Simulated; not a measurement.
Crystal: HfOs.

```xyz
2
Lattice="3.2390 0.0000 0.0000 0.0000 3.2390 0.0000 0.0000 0.0000 3.2390" Properties=species:S:1:pos:R:3 pbc="T T T"
Os    1.6195    1.6195    1.6195
Hf    0.0000    0.0000    0.0000
```

* Program: an electronic-structure code
* Task: relaxation of cell and atoms
* Functional: PBE
* Potentials or basis: all-electron LAPW, scalar-relativistic
* Basis error allowed: 0.001 eV/atom
* k mesh: 8 × 8 × 8
* Occupations: fermi-dirac, width 0.05 eV
* Spin: no spin polarisation

At the start: volume 16.99 Å³/atom.

Problem. How do energy, volume and symmetry change on relaxing?

Solution. Over 4 steps the energy falls by 4.6 meV/atom and the volume is 17.33 Å³/atom (+2.0 %); space group Pm-3m (No. 221, to 0.05 Å).

The path:
```csv
step,energy change (eV),largest force (eV/Å),volume (Å³)
1,0.0000,0.0000,33.98
2,-0.0092,0.0000,34.72
3,-0.0093,0.0000,34.65
4,-0.0093,0.0000,34.65
```

Final structure:
```
Os Hf
1.0
     3.26022    0.00000    0.00000
     0.00000    3.26022    0.00000
     0.00000    0.00000    3.26022
Os Hf
1 1
Cartesian
  1.6301 1.6301 1.6301
  0.0000 0.0000 0.0000
```

Timing: the PBE cell relaxation behind this (2 atoms in its input) needed 1.9 min on one thread of Arm Neoverse N1, with a peak memory of 0.38 GiB. Command: `dft run input.yaml --threads 1 --pin off --max-ram 3072MiB --backend cpu --events-out ev --progress --plain --runs-dir out`. The host was shared, and the program was a development build.
